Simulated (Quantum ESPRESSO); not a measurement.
Crystal: BN.

```
CELL_PARAMETERS angstrom
2.49824 0.00000 0.00000
-1.24912 2.16354 0.00000
0.00000 0.00000 6.63570
ATOMIC_POSITIONS crystal
N 0.66667 0.33333 0.25000
N 0.33333 0.66667 0.75000
B 0.66667 0.33333 0.75000
B 0.33333 0.66667 0.25000
```

Program: Quantum ESPRESSO 7.5. Alike in all runs: no spin polarisation; cell as given.

Problem. Order these runs on this cell by their band gap on the k mesh, lowest first.
A. level PBE; potentials or basis SG15 PBE 1.2; k mesh 4 × 4 × 1; cutoff (eV) 1197; smearing fermi-dirac 0.05 eV; SCF threshold 8e-10 Ry; mesh quality coarse
B. level PBE0; potentials or basis SG15 PBE 1.2; k mesh 4 × 4 × 1; cutoff (eV) 1197; smearing fixed; q mesh for exact exchange 4 × 4 × 1; cutoff for exact exchange 2394.6 eV; SCF threshold 1e-07 Ry; share of exact exchange 0.5; mesh quality coarse
C. level PBE; potentials or basis SG15 PBE 1.2; k mesh 7 × 7 × 2; cutoff (eV) 1197; smearing fermi-dirac 0.05 eV; SCF threshold 8e-10 Ry; mesh quality coarse
D. level LDA; potentials or basis JTH 2.0 LDA; k mesh 12 × 12 × 4; cutoff (eV) 680; smearing fermi-dirac 0.05 eV; SCF threshold 8e-10 Ry; form of the LDA correlation PW92; mesh quality not flagged
E. level PBE0; potentials or basis SG15 PBE 1.2; k mesh 7 × 7 × 2; cutoff (eV) 1197; smearing fixed; q mesh for exact exchange 7 × 7 × 2; cutoff for exact exchange 2394.6 eV; SCF threshold 1e-07 Ry; mesh quality coarse

Solution. D (4.09 eV), C (4.53 eV), A (4.73 eV), E (6.59 eV), B (9.05 eV).

Caveats: some runs use coarse meshes; an odd mesh through Γ misses points on the zone boundary, where band edges often lie (some runs); the mesh is coarse for exact exchange, which widens gaps (some runs); some levels on the path didn't converge (some runs).

A k mesh can miss the band edges, odd and even meshes differently.

Wall time of the runs with 4 atoms in the input: PBE single point (2 runs), 5.1 to 6.3 s each on 2 MPI ranks; LDA band structure, 29 s on one thread; PBE0 single point (2 runs), 38 s to 4.1 min each on 2 MPI ranks. They ran on Arm Neoverse V2 or Intel Xeon Platinum 8259CL (Skylake/Cascade Lake). Each time covers all that its run computed. The hosts were shared with other jobs.
